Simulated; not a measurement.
The system is HgS.

```xyz
2
Lattice="0.0000 2.9259 2.9259 2.9259 0.0000 2.9259 2.9259 2.9259 0.0000" Properties=species:S:1:pos:R:3 pbc="T T T"
Hg    0.0000    0.0000    0.0000
S     4.3888    4.3888    4.3888
```

Measurements of this composition are mostly on another form, of space group No. 152.

Program: an electronic-structure code. Alike in all runs: potentials or basis built-in PAW; cell as given.

**Question.** Order these runs on this cell by their band gap on the k mesh, lowest first.
A. level r2SCAN0; spin SOC, no magnetisation; k mesh 5 × 5 × 5; cutoff (eV) 500; smearing methfessel-paxton 0.1 eV; mesh quality not flagged
B. level PBE+D4; spin off; k mesh 8 × 8 × 8; cutoff (eV) 420; smearing fermi-dirac 0.05 eV; other keys scf.mixing.preconditioner = none; basis.xc_grid = 3; mesh quality not flagged
C. level HSE03; spin non-collinear, ferromagnetic start, SOC; k mesh 4 × 4 × 4; cutoff (eV) 420; smearing fermi-dirac 0.025 eV; points for each segment of the path 4; mesh quality coarse

**Answer.** B (metal), C (0.22 eV), A (1.17 eV).

Caveats: some runs use coarse meshes; moments are unreliable in this version under spin-orbit coupling with a hybrid or U, so they aren't listed (some runs); the starting moments weren't kept (some runs); odd divisions of the mesh miss points on the zone boundary, where band edges often lie, so the gap on the mesh can be too wide (some runs).

Run times: 3 timed runs behind this (inputs of 2 atoms) needed 1.5 s to 6.4 min of wall time each, on one thread of AMD EPYC 9R45 (Zen 5). Of these: r2SCAN0 single point with spin-orbit coupling, 80 s; HSE03 band structure with spin-orbit coupling, 6.4 min. The times give a sense of scale, and aren't a controlled comparison. The hosts were shared with other jobs. The program was a development build.
